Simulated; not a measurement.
Input and command of a calculation (plane waves; scalar-relativistic PAW potentials unless the input names others):

```yaml
crystal:
  lattice:
    - [0.0, 1.44025984, 1.44025984]
    - [1.44025984, 0.0, 1.44025984]
    - [1.44025984, 1.44025984, 0.0]
  atoms:
    - { symbol: Zn, position: [0.0, 0.0, 0.0] }
    - { symbol: S, position: [0.75, 0.75, 0.75] }
basis:
  ecutwfc: 420
kpoints:
  mp_grid: { grid: [10, 10, 10] }
hamiltonian:
  xc: pbe
scf:
  occupations: { method: fixed }
  max_iter: 100
output:
  forces: true
  eigenvalues: true
  stress: true
relax:
  adjacent_minimum: "off"
  f_tol: 0.001
  max_steps: 60
  cell: { stress_tol: 0.02, p_target: -3.0 }
```

```bash
dft run input.yaml --threads 1 --pin off --max-ram 3072MiB --backend cpu --events-out ev --progress --plain --runs-dir out
```

Abridged log:
```
Basis set: ecut = 420 eV, 113 PW (Γ), exchange–correlation on 30×30×30 points (8 copies of the dense FFT grid, shifted against one another)
Bands: 13, of which v1, the nominal top of the filled ones, is band 9 counted from 1 (8 counted from 0)
Symmetry: 24 space group operations
k-points: 47 of 1000 (time reversal used)
SCF iter   1: F=—  HF=-4088.099948 eV  |F-HF|=—  |Δ(HF+E_count)|=         —  Δρ=1.16e0  dr2=3.10e1  ethr=1.77e-3  ⟨swp⟩=18.5  Hψ=6751  notcnv=0  defer=150
SCF iter   2: F=—  HF=-4077.019379 eV  |F-HF|=—  |Δ(HF+E_count)|=    1.11e1  Δρ=3.83e-1  dr2=2.66e0  ethr=1.77e-3  ⟨swp⟩=13.7  Hψ=4092  notcnv=0  defer=123
SCF iter   3: F=—  HF=-4076.266263 eV  |F-HF|=—  |Δ(HF+E_count)|=   7.53e-1  Δρ=1.40e-1  dr2=3.00e-1  ethr=1.77e-3  ⟨swp⟩=9.8  Hψ=2929  notcnv=0  defer=102
SCF iter   4: F=—  HF=-4076.070077 eV  |F-HF|=—  |Δ(HF+E_count)|=   1.96e-1  Δρ=4.70e-2  dr2=2.90e-2  ethr=1.67e-3  ⟨swp⟩=10.2  Hψ=2136  notcnv=0  defer=107
SCF iter   5: F=—  HF=-4076.085062 eV  |F-HF|=—  |Δ(HF+E_count)|=   1.50e-2  Δρ=6.13e-3  dr2=7.68e-4  ethr=1.61e-4  ⟨swp⟩=5.6  Hψ=1904  notcnv=0  defer=92
SCF iter   6: F=—  HF=-4076.085786 eV  |F-HF|=—  |Δ(HF+E_count)|=   7.25e-4  Δρ=3.66e-4  dr2=2.97e-6  ethr=4.27e-6  ⟨swp⟩=6.1  Hψ=2432  notcnv=0  defer=92
SCF iter   7: F=—  HF=-4076.085834 eV  |F-HF|=—  |Δ(HF+E_count)|=   4.76e-5  Δρ=8.12e-5  dr2=1.64e-7  ethr=1.65e-8  ⟨swp⟩=8.3  Hψ=2630  notcnv=0  defer=89
SCF iter   8: F=-4076.085834 eV  HF=-4076.085834 eV  |F-HF|=1.94e-10  |Δ(HF+E_count)|=   2.90e-7  Δρ=7.88e-6  dr2=8.28e-10  ethr=5.56e-10  ⟨swp⟩=59.6  Hψ=16424  notcnv=0
SCF 1 converged in 8 iterations: F = -4076.085834 eV  dr2 = 8.28e-10
relax step   1: F+E_penalty+E_count = -4076.08583424 eV  Δ(F+E_penalty+E_count) = +0.000e0 eV  max|allowed force component| = 1.221e-15 eV/Å  Δτ_max = 0.0000 Å  P = +6679.313 GPa  Ω = 5.975 Å³  (8 SCF iters, dr2 threshold 1.00e-7 eV, accepted)
Crystal: 2 atoms, lattice volume = 6.892 Å³
Basis set: ecut = 420 eV, 137 PW (Γ), exchange–correlation on 30×30×30 points (8 copies of the dense FFT grid, shifted against one another)
Initial density: handed on by an earlier stage of this run
Initial wavefunctions: those handed on with the density
   ...
SCF iter   2: F=—  HF=-4222.715031 eV  |F-HF|=—  |Δ(HF+E_count)|=   1.30e-5  Δρ=1.41e-5  dr2=7.24e-8  ethr=2.63e-9  ⟨swp⟩=2.3  Hψ=807  notcnv=0
SCF iter   3: F=—  HF=-4222.715031 eV  |F-HF|=—  |Δ(HF+E_count)|=   1.34e-8  Δρ=9.38e-6  dr2=2.63e-8  ethr=4.02e-10  ⟨swp⟩=2.0  Hψ=963  notcnv=0
SCF iter   4: F=-4222.715031 eV  HF=-4222.715031 eV  |F-HF|=2.85e-9  |Δ(HF+E_count)|=   4.23e-9  Δρ=1.95e-6  dr2=1.01e-9  ethr=3.55e-11  ⟨swp⟩=4.7  Hψ=3640  notcnv=0
SCF 29 converged in 4 iterations: F = -4222.715031 eV  dr2 = 1.01e-9
relax step  29: F+E_penalty+E_count = -4222.71503118 eV  Δ(F+E_penalty+E_count) = -7.366e-4 eV  max|allowed force component| = 1.295e-16 eV/Å  Δτ_max = 0.0000 Å  P = -3.000 GPa  Ω = 42.311 Å³  energy of the carried Pulay correction = +1.360e-5 eV  (4 SCF iters, dr2 threshold 6.38e-9 eV, accepted)
SCF iter   1: F=—  HF=-4222.715002 eV  |F-HF|=—  |Δ(HF+E_count)|=         —  Δρ=1.94e-6  dr2=6.89e-10  ethr=1.53e-7  ⟨swp⟩=3.0  Hψ=4823  notcnv=0  defer=86
SCF iter   2: F=—  HF=-4222.715016 eV  |F-HF|=—  |Δ(HF+E_count)|=   1.40e-5  Δρ=4.27e-6  dr2=3.97e-9  ethr=3.83e-12  ⟨swp⟩=3.0  Hψ=1449  notcnv=0  defer=64
SCF iter   3: F=—  HF=-4222.715016 eV  |F-HF|=—  |Δ(HF+E_count)|=  8.21e-10  Δρ=7.49e-7  dr2=1.18e-10  ethr=3.83e-12  ⟨swp⟩=2.0  Hψ=993  notcnv=0  defer=64
SCF iter   4: F=—  HF=-4222.715016 eV  |F-HF|=—  |Δ(HF+E_count)|=  4.82e-11  Δρ=2.98e-7  dr2=4.41e-11  ethr=1.00e-12  ⟨swp⟩=2.0  Hψ=989  notcnv=0  defer=64
SCF iter   5: F=-4222.715016 eV  HF=-4222.715016 eV  |F-HF|=9.09e-13  |Δ(HF+E_count)|=  2.73e-12  Δρ=7.76e-8  dr2=1.90e-12  ethr=1.00e-12  ⟨swp⟩=6.8  Hψ=3740  notcnv=0
SCF 30 converged in 5 iterations: F = -4222.715016 eV  dr2 = 1.90e-12
SCF converged after 5 iterations
Free energy (F): -4222.715016 eV
Harris-Foulkes:  -4222.715016 eV  (|F-HF|=9.09e-13)
Internal energy: -4222.715016 eV  (E = F + TS)
E sigma→0 (E₀):  -4222.715016 eV
Fermi energy:    4.912723 eV
--- Forces (eV/Å), atoms counted from 1 ---
  atom   1  Zn     0.00000000     0.00000000     0.00000000
  atom   2  S      0.00000000     0.00000000     0.00000000
--- Stress (GPa, compression-positive) ---
       -3.000154       0.000000       0.000000
        0.000000      -3.000154       0.000000
        0.000000       0.000000      -3.000154
  P = ⅓ Tr σ = -3.0002 GPa (-30.002 kbar)
--- Relaxed structure (26 steps of the walk, 26 accepted, 4 SCFs on fresh bases) ---
  F+E_penalty+E_count = -4222.71501612 eV   max|allowed force component| = 1.110e-16 eV/Å   (the final SCF, on the basis selected at the relaxed cell)
  cell:  # Å, volume = 42.3115 Å³
    - [0.0, 2.76572768, 2.76572768]
    - [2.76572768, 0.0, 2.76572768]
    - [2.76572768, 2.76572768, 0.0]
  atoms:
    - { symbol: Zn, position: [0.0, 0.0, 0.0] }
    - { symbol: S, position: [0.75, 0.75, 0.75] }
```

One setting here is unusual or wrong in general: a lattice far too small (lattice vectors times 0.529). For this cell it did little harm to the result, because the relaxation undid it: the run converged in 191 SCF iterations over all its steps (reference: 28) with an energy at zero smearing within 0.01 meV/atom of the reference's, a relaxed volume of 21.16 Å³/atom, pressure -3.00 GPa, largest force 0.000 eV/Å, gap on the mesh 1.81 eV. A reference run of the cell with lattice vectors 0.0000 2.7217 2.7217; 2.7217 0.0000 2.7217; 2.7217 2.7217 0.0000 Å and the atoms in their places converged, and the end of its own relaxation has a relaxed volume of 21.16 Å³/atom, pressure -3.00 GPa, largest force 0.000 eV/Å, gap on the mesh 1.81 eV (its cell was held, or driven to that pressure on purpose).

It took 55 s on 1 thread of Arm Neoverse V1 (shared host), peak memory 0.3 GiB.